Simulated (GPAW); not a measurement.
Crystal: CdO (Monteponite).

```
Cd O
1.0
     0.00000    2.34950    2.34950
     2.34950    0.00000    2.34950
     2.34950    2.34950    0.00000
Cd O
1 1
Direct
  0.00000 0.00000 0.00000
  0.50000 0.50000 0.50000
```

| Item | Value |
| --- | --- |
| Program | GPAW 26.7.0 |
| Task | relaxation of cell and atoms |
| Functional | RPBE |
| Dispersion | D4 |
| Potentials or basis | the program's PAW data sets (release 1.2.1) made for this functional |
| Cutoff | 800 eV |
| Basis | pw |
| k mesh | 10 × 10 × 10 |
| Occupations | fermi-dirac, width 0.05 eV |
| Spin | no spin polarisation |

At the start: pressure 2.8 GPa; volume 12.97 Å³/atom.

Where does the relaxation end?

Over 12 steps the energy falls by 2.4 meV/atom and the volume is 13.24 Å³/atom (+2.1 %); space group Fm-3m (No. 225, to 0.05 Å).

Step by step:
```csv
step,energy change (eV),largest force (eV/Å),pressure (GPa),volume (Å³)
1,0.0000,0.0000,2.80,25.94
2,-0.0014,0.0000,2.31,26.03
3,-0.0034,0.0000,1.44,26.19
4,-0.0047,0.0000,0.36,26.40
5,-0.0046,0.0000,-0.74,26.62
6,-0.0046,0.0000,-0.71,26.62
7,-0.0047,0.0000,-0.66,26.61
8,-0.0047,0.0000,-0.57,26.59
9,-0.0048,0.0000,-0.46,26.57
10,-0.0048,0.0000,-0.34,26.54
11,-0.0049,0.0000,-0.19,26.51
12,-0.0049,0.0000,-0.05,26.48
```

Final structure:
```cif
data_structure
_symmetry_space_group_name_H-M 'P 1'
_symmetry_Int_Tables_number 1
_cell_length_a 3.3456
_cell_length_b 3.3456
_cell_length_c 3.3456
_cell_angle_alpha 60.000
_cell_angle_beta 60.000
_cell_angle_gamma 60.000
_cell_volume 26.48
loop_
_atom_site_label
_atom_site_type_symbol
_atom_site_fract_x
_atom_site_fract_y
_atom_site_fract_z
_atom_site_occupancy
Cd1 Cd 0.00000 0.00000 0.00000 1
O1 O 0.50000 0.50000 0.50000 1
```

Caveat: the real-space grid changes only in steps as the cell moves; pairwise dispersion overbinds metals, which lowers pressure and volume.

Cost: the RPBE+D4 cell relaxation behind this (2 atoms in its input) took 9.8 min (wall time) on one thread of Arm Neoverse V1. The host was shared, so the time is rough.
